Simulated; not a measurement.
The system is WO3.

```xyz
12
Lattice="7.2980 0.0000 0.0000 -3.6490 6.3203 0.0000 0.0000 0.0000 3.8990" Properties=species:S:1:pos:R:3 pbc="T T T"
W    -1.8245    3.1601    0.0000
W     1.8245    3.1601    0.0000
W     3.6490    0.0000    0.0000
O     2.3208    1.3399    0.0000
O    -1.3282    4.9804    0.0000
O     3.6490    3.6405    0.0000
O     1.3282    4.9804    0.0000
O     4.9772    1.3399    0.0000
O     0.0000    2.6798    0.0000
O    -1.8245    3.1601    1.9495
O     1.8245    3.1601    1.9495
O     3.6490    0.0000    1.9495
```

* Program: an electronic-structure code
* Task: relaxation of cell and atoms
* Functional: revPBE
* Potentials or basis: built-in PAW
* Cutoff: 420 eV (not typed: the program's choice for these potentials)
* k mesh: 3 × 3 × 5
* Occupations: fermi-dirac, width 0.05 eV
* Spin: no spin polarisation

At the start: volume 14.99 Å³/atom.

**Question.** How do energy, volume and symmetry change on relaxing?

**Answer.** It ends after 6 steps and the volume is 15.46 Å³/atom (+3.1 %); space group P6/mmm (No. 191, to 0.05 Å).

The path:
| step | energy change (eV) | largest force (eV/Å) | volume (Å³) |
| --- | --- | --- | --- |
| 1 | 0.0000 | 0.1779 | 179.84 |
| 2 | -0.3058 | 0.0978 | 185.88 |
| 3 | -0.3127 | 0.0024 | 185.24 |
| 4 | -0.3388 | 0.0027 | 185.24 |
| 5 | -0.3384 | 0.0014 | 185.46 |
| 6 | -0.3391 | 0.0014 | 185.46 |

Final structure:
```
W O
1.0
     7.46829    0.00000    0.00000
    -3.73414    6.46773    0.00000
     0.00000    0.00000    3.83956
W O
3 9
Direct
  0.00000 0.50000 0.00000
  0.50000 0.50000 0.00000
  0.50000 0.00000 0.00000
  0.42898 0.21449 0.00000
  0.21449 0.78551 0.00000
  0.78551 0.57102 0.00000
  0.57102 0.78551 0.00000
  0.78551 0.21449 0.00000
  0.21449 0.42898 0.00000
  0.00000 0.50000 0.50000
  0.50000 0.50000 0.50000
  0.50000 0.00000 0.50000
```

Caveat: the plane-wave basis is chosen anew once the cell has moved, so the energies of steps on either side of that aren't comparable; the pressure holds a Pulay correction of +0.5 GPa for the finite cutoff; the PAW data sets come from PBE, with cores solved anew for the run's functional, which leaves a small shift of forces and pressure.

Cost: a run of the revPBE cell relaxation behind this (12 atoms in its input) needed 13 s of wall time on 4 threads of Arm Neoverse V2, with a peak memory of 0.58 GiB. Launch command: `dft run input.yaml --threads 4 --pin off --max-ram 11264MiB --backend cpu --events-out ev --progress --plain --runs-dir out`. The host was shared with other jobs. The program was a development build.
